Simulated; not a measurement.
# Two runs on NbRu

The geometry is COD entry 1538200, unchecked; take it as a test cell.

First run: DFT, PBE, all-electron LAPW, scalar-relativistic.

Command: `dft run input.yaml --threads 1 --pin off --max-ram 2048MiB --backend cpu --events-out ev --progress --plain --runs-dir out` The run took about 33 s on 1 thread of a shared machine.

```yaml
crystal:
  lattice:
    - [3.0, 0.0, 0.0]
    - [0.0, 3.0, 0.0]
    - [0.0, 0.0, 3.38]
  atoms:
    - { symbol: Nb, position: [0.0, 0.0, 0.0] }
    - { symbol: Ru, position: [0.5, 0.5, 0.5] }
kpoints:
  mp_grid: { grid: [11, 11, 10] }
  band_path:
    path:
      - [0.0, 0.0, 0.0]
      - [0.0, 0.5, 0.0]
      - [0.5, 0.5, 0.0]
      - [0.0, 0.0, 0.0]
      - [0.0, 0.0, 0.5]
      - [0.0, 0.5, 0.5]
      - [0.5, 0.5, 0.5]
      - [0.0, 0.0, 0.5]
      - [0.0, 0.5, 0.0]
    npoints: 8
scf:
  occupations: { method: fermi_dirac, width: 0.05 }
hamiltonian:
  xc: pbe
  pseudopotentials: { kind: all_electron, lapw: { basis_error: 0.0005 } }
output:
  forces: true
  stress: true
  eigenvalues: true
  fatbands: true
  populations: true
  dos: { projected: true, de: 0.2, e_range: [-14, 8] }
```

Result: converged; pressure 12.93 GPa; 10 SCF iterations.

Spin polarisation is left out, and whether a magnetic state lies lower isn't shown here.

The input is then changed:

```diff
@@ -8,5 +8,5 @@
     - { symbol: Ru, position: [0.5, 0.5, 0.5] }
 kpoints:
-  mp_grid: { grid: [11, 11, 10] }
+  mp_grid: { grid: [9, 9, 8], shift: [0.5, 0.5, 0.5] }
   band_path:
     path:
@@ -22,5 +22,5 @@
     npoints: 8
 scf:
-  occupations: { method: fermi_dirac, width: 0.05 }
+  occupations: { method: cold, width: 0.05 }
 hamiltonian:
   xc: pbe
@@ -30,6 +30,4 @@
   stress: true
   eigenvalues: true
-  fatbands: true
   populations: true
-  dos: { projected: true, de: 0.2, e_range: [-14, 8] }
```

**Question.** Predict the outcome of the changed run.

**Answer.** It converged; energy at zero smearing -8.0 meV/atom from the first run; pressure 12.94 GPa; 10 SCF iterations.
